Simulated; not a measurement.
Crystal: CuO.

```
Cu O
1.0
    -2.34185    1.71130    0.00000
     0.85003    0.00000   -5.05787
    -2.34185   -5.13390    0.00000
Cu O
4 4
Direct
  0.24800 0.00060 0.24330
  0.74800 0.00060 0.74330
  0.99800 0.50060 0.49330
  0.49800 0.50060 0.99330
  0.70720 0.75060 0.28410
  0.20720 0.75060 0.78410
  0.78880 0.25060 0.20250
  0.30482 0.24579 0.75612
```

The cell isn't the ideal one: atom 8 moved 0.30 Å.

```yaml
Program: an electronic-structure code
Task: relaxation of cell and atoms
Functional: PBEsol
Potentials_or_basis: built-in PAW
Cutoff: "420 eV (not typed: the program's choice for these potentials)"
k_mesh: 9 × 5 × 5
Occupations: fermi-dirac, width 0.05 eV
Spin: no spin polarisation
```

At the start: volume 10.13 Å³/atom.

Question: How do energy, volume and symmetry change on relaxing?

Answer: It ends after 22 steps and the volume is 10.67 Å³/atom (+5.3 %); space group P4_2/mmc (No. 131, to 0.05 Å).

Step by step:
| step | energy change (eV) | largest force (eV/Å) | volume (Å³) |
| --- | --- | --- | --- |
| 1 | 0.0000 | 2.4692 | 81.08 |
| 2 | -0.1931 | 1.7116 | 81.70 |
| 3 | -0.4129 | 0.6710 | 82.50 |
| 4 | -0.4534 | 0.0207 | 84.27 |
| 5 | -0.4605 | 0.0522 | 83.17 |
| 6 | -0.4600 | 0.0164 | 83.58 |
| 7 | -0.4600 | 0.0128 | 83.59 |
| 8 | -0.5197 | 0.0118 | 83.59 |
| 9 | -0.5498 | 0.0043 | 84.51 |
| 10 | -0.5521 | 0.0244 | 84.96 |
| 11 | -0.5527 | 0.0090 | 84.92 |
| 12 | -0.5528 | 0.0066 | 84.91 |
| 13 | -0.5735 | 0.0066 | 84.91 |
| 14 | -0.5800 | 0.0173 | 84.91 |
| 15 | -0.5791 | 0.0060 | 85.33 |
| 16 | -0.5793 | 0.0024 | 85.30 |
| 17 | -0.5837 | 0.0024 | 85.30 |
| 18 | -0.5846 | 0.0030 | 85.32 |
| 19 | -0.5845 | 0.0005 | 85.35 |
| 20 | -0.5851 | 0.0005 | 85.35 |
| 21 | -0.5852 | 0.0006 | 85.35 |
| 22 | -0.5852 | 0.0006 | 85.35 |

Final structure:
```
Cu O
1.0
    -2.04513    2.04354   -0.15973
     0.39749    0.00018   -5.07258
    -2.04625   -6.13216   -0.15967
Cu O
4 4
Direct
  0.24998 0.00000 0.24999
  0.74998 0.00000 0.74999
  0.00004 0.50000 0.50000
  0.50001 0.50000 0.00000
  0.74998 0.74973 0.25005
  0.24998 0.74973 0.75005
  0.75001 0.25027 0.24996
  0.25001 0.25027 0.74996
```

Caveat: the plane-wave basis is chosen anew once the cell has moved, so the energies of steps on either side of that aren't comparable; the pressure holds a Pulay correction of +0.7 GPa for the finite cutoff; the run has no spin polarisation; the PAW data sets come from PBE, with cores solved anew for the run's functional, which leaves a small shift of forces and pressure.

A run of the PBEsol cell relaxation behind this (8 atoms in its input) took 12 min of wall time on 4 threads of Arm Neoverse N1, with a peak memory of 0.78 GiB. Command: `dft run input.yaml --threads 4 --pin off --max-ram 11264MiB --backend cpu --events-out ev --progress --plain --runs-dir out`. The host was shared with other jobs. The program was a development build.
